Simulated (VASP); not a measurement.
# HfO2 (Fm-3m) in VASP: a series of runs, part 2 of 2

VASP 6.6.1.

**3. Relaxation of cell and atoms, LDA**

This run uses another cell than the first one, of 10.62 Å³/atom, 1.018 times its volume.

INCAR

```
SYSTEM = HfO2
ALGO = Normal ; EDIFF = 1E-6
EDIFFG = -0.002 ; ENCUT = 600
GGA = CA ; IBRION = 2
ISIF = 3 ; ISMEAR = 0
LASPH = .True. ; LCHARG = .False.
LREAL = .False. ; LWAVE = .False.
NELM = 100 ; NSW = 100
PREC = Accurate ; SIGMA = 0.02
```

KPOINTS

```
k-points
0
Gamma
  8 8 8
  0 0 0
```

POSCAR

```
HfO2
1.0
    0.0000000000      2.5160796100      2.5160796100
    2.5160796100      0.0000000000      2.5160796100
    2.5160796100      2.5160796100      0.0000000000
Hf O
1 2
Direct
    0.0000000000      0.0000000000      0.0000000000
    0.7500000000      0.7500000000      0.7500000000
    0.2500000000      0.2500000000      0.2500000000
```

Potentials or basis: VASP PAW LDA potentials, release 64 (Hf_pv, O).

Run with:

```console
> cat potpaw_LDA.64/Hf_pv/POTCAR potpaw_LDA.64/O/POTCAR > POTCAR
> mpirun -np 1 vasp_std > vasp.out
```

OUTCAR:

```text
SYSTEM = HfO2
   EDIFF = 1E-6
   EDIFFG = -0.002
   ENCUT = 600
   GGA = CA
   IBRION = 2
   ISIF = 3
   ISMEAR = 0
   LASPH = .True.
   LREAL = .False.
   NELM = 100
   NSW = 100
   PREC = Accurate

 ion  position               nearest neighbor table
   1  0.000  0.000  0.000-   2 2.18   2 2.18   2 2.18   2 2.18   3 2.18   3 2.18   3 2.18   3 2.18

   2  0.750  0.750  0.750-   1 2.18   1 2.18   1 2.18   1 2.18
   3  0.250  0.250  0.250-   1 2.18   1 2.18   1 2.18   1 2.18

  LATTYP: Found a face centered cubic cell.
 ALAT       =     5.0321592200

  Lattice vectors:

 A1 = (   0.0000000000,   2.5160796100,   2.5160796100)
 A2 = (   2.5160796100,   0.0000000000,   2.5160796100)
 A3 = (   2.5160796100,   2.5160796100,   0.0000000000)

Analysis of symmetry for initial positions (statically):
=====================================================================
 Subroutine PRICEL returns:
 Original cell was already a primitive cell.

 Routine SETGRP: Setting up the symmetry group for a
 face centered cubic supercell.

 Subroutine GETGRP returns: Found 48 space group operations
 (whereof 48 operations were pure point group operations)
 out of a pool of 48 trial point group operations.

The static configuration has the point symmetry O_h .

Analysis of symmetry for dynamics (positions and initial velocities):
=====================================================================
 Subroutine PRICEL returns:
[... 350 lines left out ...]
  ext. energy  EPLUGINS =         0.00000000
  ---------------------------------------------------
  free energy    TOTEN  =       -33.08025297 eV

  energy without entropy =      -33.08025297  energy(sigma->0) =      -33.08025297

 E-fermi :   4.6204     XC(G=0): -12.5950

 val. band max:        4.5322333497   @ k =   0.5000   0.5000   0.0000
 cond. band min:       8.2689491622   @ k =   0.5000   0.5000   0.0000
 fundamental gap:      3.7367158125
 Fermi energy:         4.6203718855

 k-point     1 :       0.0000    0.0000    0.0000
  band No.  band energies     occupation
      1     -24.7237      2.00000
      2     -24.7237      2.00000
      3     -24.7237      2.00000
      4     -14.2859      2.00000
      5     -10.8442      2.00000
      6      -1.2159      2.00000
      7      -1.2159      2.00000
      8      -1.2159      2.00000
      9       3.8932      2.00000
     10       3.8932      2.00000
     11       3.8932      2.00000
     12       8.3376      0.00000
     13       8.3376      0.00000
     14      10.6551      0.00000
[... 401 lines left out ...]
      2     -24.9550      2.00000
      3     -24.8262      2.00000
      4     -12.4834      2.00000
      5     -11.7863      2.00000
      6      -0.6399      2.00000
      7      -0.1957      2.00000
      8       0.7614      2.00000
      9       2.2071      2.00000
     10       3.0921      2.00000
     11       3.2368      2.00000
     12       9.1466      0.00000
     13       9.6033      0.00000
     14      11.9788      0.00000
     15      13.0285      0.00000

 [... further k-points ...]

------------------------ aborting loop because EDIFF is reached ----------------------------------------

  FORCE on cell =-STRESS in cart. coord.  units (eV):
  Direction    XX          YY          ZZ          XY          YZ          ZX
  --------------------------------------------------------------------------------------
  -------------------------------------------------------------------------------------
  Total       -0.0059112     -0.0059112     -0.0059112     -0.0000000     -0.0000000      0.0000000
  in kB       -0.3067117     -0.3067117     -0.3067117     -0.0000000     -0.0000000      0.0000000
  external PRESSURE =      -0.3067117 kB  Pullay stress =       0.0000000 kB
[... 18 lines left out ...]
  FREE ENERGIE OF THE ION-ELECTRON SYSTEM (eV)
  ---------------------------------------------------
  free  energy   TOTEN  =       -33.0802529714 eV

  energy  without entropy=      -33.0802529714  energy(sigma->0) =      -33.08025297

 reached required accuracy - stopping structural energy minimisation
```

OSZICAR:

```text
N       E                     dE             d eps       ncg     rms          rms(c)
DAV:   1     0.107089064908E+03    0.10709E+03   -0.14105E+04   870   0.163E+03
DAV:   2    -0.348972241670E+02   -0.14199E+03   -0.13814E+03  1138   0.340E+02
DAV:   3    -0.386534273205E+02   -0.37562E+01   -0.37533E+01  1115   0.548E+01
DAV:   4    -0.386726197022E+02   -0.19192E-01   -0.19190E-01  1087   0.422E+00
[... 41 lines left out ...]
DAV:   4    -0.330802521161E+02    0.33415E-06   -0.13771E-06   673   0.104E-02
   5 F= -.33080252E+02 E0= -.33080252E+02  d E =0.179880E-07
       N       E                     dE             d eps       ncg     rms          rms(c)
DAV:   1    -0.330802562214E+02   -0.37712E-05   -0.86998E-05  1003   0.920E-02    0.252E-02
DAV:   2    -0.330802534262E+02    0.27952E-05   -0.11995E-05   954   0.271E-02    0.931E-03
DAV:   3    -0.330802529714E+02    0.45477E-06   -0.59592E-07   442   0.741E-03
   6 F= -.33080253E+02 E0= -.33080253E+02  d E =-.837339E-06
```

CONTCAR:

```text
HfO2
   1.00000000000000
    -0.0000000000000000    2.4900537419024955    2.4900537419024955
     2.4900537419024955   -0.0000000000000000    2.4900537419024955
     2.4900537419024955    2.4900537419024955    0.0000000000000000
  Hf              O
     1     2
Direct
     1.0000000000000000    0.0000000000000000    0.0000000000000000
     0.7500000000000000    0.7500000000000000    0.7500000000000000
     0.2500000000000000    0.2500000000000000    0.2500000000000000

  0.00000000E+00  0.00000000E+00  0.00000000E+00
  0.00000000E+00  0.00000000E+00  0.00000000E+00
  0.00000000E+00  0.00000000E+00  0.00000000E+00
```

Wall time 22 s (1 thread of Intel Xeon 6975P-C (Granite Rapids), shared host); peak memory 0.16 GiB.

Results:

| Quantity | Value |
| --- | --- |
| Free energy | -33.0803 eV |
| Relaxed volume | 10.29 Å³/atom |
| Relaxed cell | a = 3.521 Å, b = 3.521 Å, c = 3.521 Å, α = 60.00°, β = 60.00°, γ = 60.00° |
| Space group after relaxing (to 0.05 Å) | Fm-3m (No. 225) |
| Energy gained by relaxing | 8.8 meV/atom |
| Ionic steps | 6 |
| Pressure after relaxing | 0.0 GPa |
| Band gap on the k mesh | 3.74 eV, direct |

The path:
```tsv
step	energy change (eV)	largest force (eV/Å)	pressure (GPa)	volume (Å³)
1	0.0000	0.0000	-8.43	31.86
2	0.0482	0.0000	16.38	29.35
3	-0.0265	0.0000	-0.13	30.89
4	-0.0265	0.0000	0.04	30.87
5	-0.0265	0.0000	-0.05	30.88
6	-0.0265	0.0000	-0.03	30.88
```

Final structure:
```
Hf O
1.0
     0.00000    2.49005    2.49005
     2.49005    0.00000    2.49005
     2.49005    2.49005    0.00000
Hf O
1 2
Cartesian
  0.0000 2.4901 2.4901
  3.7351 3.7351 3.7351
  1.2450 1.2450 1.2450
```

Levels at points of the mesh, in eV from the valence-band top:
| k point | band 8 | band 9 | band 10 | band 11 | band 12 | band 13 | band 14 | band 15 |
| --- | --- | --- | --- | --- | --- | --- | --- | --- |
| (0.00, 0.00, 0.00) | -5.75 | -0.64 | -0.64 | -0.64 | 3.81 | 3.81 | 6.12 | 11.06 |
| (0.50, 0.00, 0.00) | -3.14 | -2.88 | -1.90 | -1.90 | 4.62 | 4.62 | 7.46 | 8.97 |
| (0.50, 0.50, 0.00) | -3.60 | -1.65 | -1.65 | 0.00 | 3.74 | 5.61 | 7.10 | 8.56 |

Caveat: spin-orbit coupling is left out, which moves the levels of the heavy elements.

**4. Single point, LDA**

INCAR

```
SYSTEM = HfO2
PREC = Accurate
ENCUT = 520
EDIFF = 1E-6
ISMEAR = 0
SIGMA = 0.02
LREAL = .False.
LASPH = .True.
NELM = 100
ALGO = Normal
ISIF = 2
LWAVE = .False.
LCHARG = .True.
LELF = .True.
LVHAR = .True.
NBANDS = 18
```

KPOINTS

```
Automatic mesh
0
Gamma
  8 8 8
  0 0 0
```

POSCAR

```
HfO2
1.0
    0.0000000000      2.5008824420      2.5008824420
    2.5008824420      0.0000000000      2.5008824420
    2.5008824420      2.5008824420      0.0000000000
Hf O
1 2
Direct
    0.0000000000      0.0000000000      0.0000000000
    0.7500000000      0.7500000000      0.7500000000
    0.2500000000      0.2500000000      0.2500000000
```

Potentials or basis: VASP PAW LDA potentials, release 64 (Hf_pv, O).

Run with:

```console
> cat potpaw_LDA.64/Hf_pv/POTCAR potpaw_LDA.64/O/POTCAR > POTCAR
> mpirun -np 1 vasp_std > vasp.out
```

OUTCAR:

```text
SYSTEM = HfO2
   PREC = Accurate
   ENCUT = 520
   EDIFF = 1E-6
   ISMEAR = 0
   LREAL = .False.
   LASPH = .True.
   NELM = 100
   ISIF = 2

 ion  position               nearest neighbor table
   1  0.000  0.000  0.000-   2 2.17   2 2.17   2 2.17   2 2.17   3 2.17   3 2.17   3 2.17   3 2.17

   2  0.750  0.750  0.750-   1 2.17   1 2.17   1 2.17   1 2.17
   3  0.250  0.250  0.250-   1 2.17   1 2.17   1 2.17   1 2.17

  LATTYP: Found a face centered cubic cell.
 ALAT       =     5.0017648840

  Lattice vectors:

 A1 = (   0.0000000000,   2.5008824420,   2.5008824420)
[... 696 lines left out ...]
  FORCE on cell =-STRESS in cart. coord.  units (eV):
  Direction    XX          YY          ZZ          XY          YZ          ZX
  --------------------------------------------------------------------------------------
  -------------------------------------------------------------------------------------
  Total       -0.6525637     -0.6525637     -0.6525637      0.0000000      0.0000000      0.0000000
  in kB      -33.4213242    -33.4213242    -33.4213242      0.0000000      0.0000000      0.0000000
  external PRESSURE =     -33.4213242 kB  Pullay stress =       0.0000000 kB

 VOLUME and BASIS-vectors are now :
 -----------------------------------------------------------------------------
  energy-cutoff  :      520.00
  volume of cell :       31.28
      direct lattice vectors                 reciprocal lattice vectors
     0.000000000  2.500882442  2.500882442    -0.199929430  0.199929430  0.199929430
     2.500882442  0.000000000  2.500882442     0.199929430 -0.199929430  0.199929430
     2.500882442  2.500882442  0.000000000     0.199929430  0.199929430 -0.199929430

 POSITION                                       TOTAL-FORCE (eV/Angst)
 -----------------------------------------------------------------------------------
      0.00000      0.00000      0.00000         0.000000     -0.000000      0.000000
      3.75132      3.75132      3.75132         0.000000      0.000000     -0.000000
      1.25044      1.25044      1.25044        -0.000000     -0.000000      0.000000
 -----------------------------------------------------------------------------------
    total drift:                                0.000000      0.000000      0.000000

  FREE ENERGIE OF THE ION-ELECTRON SYSTEM (eV)
  ---------------------------------------------------
  free  energy   TOTEN  =       -33.0675568250 eV

  energy  without entropy=      -33.0675568250  energy(sigma->0) =      -33.06755682
```

Wall time 7.4 s (1 thread of Intel Xeon 6975P-C (Granite Rapids), shared host); peak memory 0.15 GiB.

Results:

```
Free energy            : -33.0676 eV
Pressure               : -3.3 GPa
Band gap on the k mesh : 3.70 eV, direct
```

Caveat: spin-orbit coupling is left out, which moves the levels of the heavy elements. As with any semilocal functional, this LDA gap is likely too small.
